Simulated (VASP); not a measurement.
Crystal: NbB2.

```
CELL_PARAMETERS angstrom
3.08600 0.00000 0.00000
-1.54300 2.67255 0.00000
0.00000 0.00000 3.30600
ATOMIC_POSITIONS crystal
Nb 0.00000 0.00000 0.00000
B 0.33333 0.66667 0.50000
B 0.66667 0.33333 0.50000
```

* Program: VASP 6.6.1
* Task: relaxation of cell and atoms
* Functional: LDA
* Potentials or basis: VASP PAW LDA potentials, release 64 (Nb_sv, B)
* Cutoff: 600 eV
* k mesh: 15 × 15 × 11
* Occupations: methfessel-paxton, width 0.1 eV
* Spin: no spin polarisation

At the start: pressure -5.0 GPa; volume 9.09 Å³/atom.

Task: How do energy, volume and symmetry change on relaxing?

Result: Over 6 steps the energy falls by 2.5 meV/atom and the volume is 8.94 Å³/atom (-1.7 %); space group P6/mmm (No. 191, to 0.05 Å).

Step by step:
```
step  energy change (eV)  largest force (eV/Å)  pressure (GPa)  volume (Å³)
   1              0.0000                0.0000           -5.01        27.27
   2              0.0091                0.0000            8.19        26.16
   3             -0.0072                0.0000            0.03        26.82
   4             -0.0072                0.0000            0.08        26.81
   5             -0.0074                0.0000            0.08        26.81
   6             -0.0075                0.0000            0.06        26.81
```

Final structure:
```xyz
3
Lattice="3.0739 0.0000 0.0000 -1.5370 2.6621 0.0000 0.0000 0.0000 3.2760" Properties=species:S:1:pos:R:3 pbc="T T T"
Nb    1.5370    2.6621    0.0000
B     0.0000    1.7747    1.6380
B     1.5370    0.8874    1.6380
```

Cost: the LDA cell relaxation behind this (3 atoms in its input) took 2.9 min on one MPI rank of AMD EPYC 9R14 (Zen 4). Command: `mpirun -np 1 vasp_std > vasp.out`. The host was shared with other jobs, which can slow a run.
